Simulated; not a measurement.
# Choice of functional: InSb

```
CELL_PARAMETERS angstrom
0.00000 3.23910 3.23910
3.23910 0.00000 3.23910
3.23910 3.23910 0.00000
ATOMIC_POSITIONS crystal
In 0.00000 0.00000 0.00000
Sb 0.75000 0.75000 0.75000
```

Atom numbers follow the list: In1, Sb2.

The conventional cell has a = 6.478 Å, b = 6.478 Å, c = 6.478 Å, α = 90.00°, β = 90.00°, γ = 90.00°. In (atom 1) has 4 Sb at 2.81 Å as nearest neighbours. Sb (atom 2) is surrounded by 4 In at 2.81 Å.

The cell is COD entry 9008853, as deposited and not checked against the literature; nothing was relaxed.

No spin–orbit coupling, which matters for the heavy atoms here.

One fixed cell is solved with several functionals by frozen-core PAW, scalar-relativistically. A positive pressure means that the functional wants a larger cell.

The PAW files were made with PBE; their cores are remade for each functional.

Settings: a Γ-centred 9×9×9 k mesh, Fermi–Dirac smearing of 0.05 eV, cutoff 420 eV, no spin polarisation.

Cutoffs: PBE 420 eV, LDA 420 eV, PBEsol 420 eV, r²SCAN 500 eV.

Gaps under 0.4 eV may close at points that the mesh misses.

Problem. Order the settings by the pressure that they give at this fixed cell, lowest first.
A. LDA
B. PBEsol
C. PBE
D. r²SCAN

Solution. A (-0.59 GPa), B (0.85 GPa), D (1.69 GPa), C (3.15 GPa).

| setting | P (GPa) | gap over the k mesh and a high-symmetry path (eV) | lowest level at Γ above −25 eV, from the valence-band top or, without a gap, the Fermi level (eV) |
| --- | --- | --- | --- |
| PBE | 3.15 | none | -14.65 |
| LDA | -0.59 | none | -14.59 |
| PBEsol | 0.85 | none | -14.60 |
| r²SCAN | 1.69 | 0.24 | -15.13 |

Timing: 4 timed runs behind this (inputs of 2 atoms) needed 4.4 to 23 s of wall time each, on one thread (processor not recorded). The program was a development build.
